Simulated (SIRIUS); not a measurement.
# Ta2C in SIRIUS: tuning threads

Crystal: Ta2C.

```
Ta C
1.0
     3.10590    0.00000    0.00000
    -1.55295    2.68979    0.00000
     0.00000    0.00000    4.94640
Ta C
2 1
Direct
  0.66667 0.33333 0.74799
  0.33333 0.66667 0.25201
  0.00000 0.00000 0.00000
```

| Property | Result |
| --- | --- |
| Program | SIRIUS 7.12.0 |
| Task | tuning run |
| Functional | PBE |
| Potentials or basis | all-electron FP-LAPW |
| Cutoff | 268 eV |
| Basis | apw+lo standard |
| k mesh | 10 × 10 × 6 |
| Occupations | fermi-dirac, width 0.05 eV |
| Spin | no spin polarisation |

These are the settings of the first run; the series varies threads, with any setting tied to it.

Hardware: Arm Neoverse N1.

| threads | energy less the last converged row (meV/atom) | SCF cycles | wall time (s) | peak memory (GiB) |
| --- | --- | --- | --- | --- |
| 1 | timed out after 460 s | - | - | - |
| 2 | timed out after 450 s | - | - | - |
| 4 | 0.00 | 9 | 320 | 1.2 |
| 8 | 0.00 | 9 | 280 | 1.2 |
| 16 | 0.00 | 9 | 250 | 1.2 |
| 32 | 0.00 | 9 | 250 | 1.3 |
| 56 | 0.00 | 9 | 260 | 1.4 |

Fastest here: 32 (250 s), level within noise with 8, 16, 56; slowest of those that converged: 4 (320 s). These are single runs, one after another on one machine, so differences under about a fifth mean little.

Spin-orbit coupling is left out, which matters for the levels of Ta.
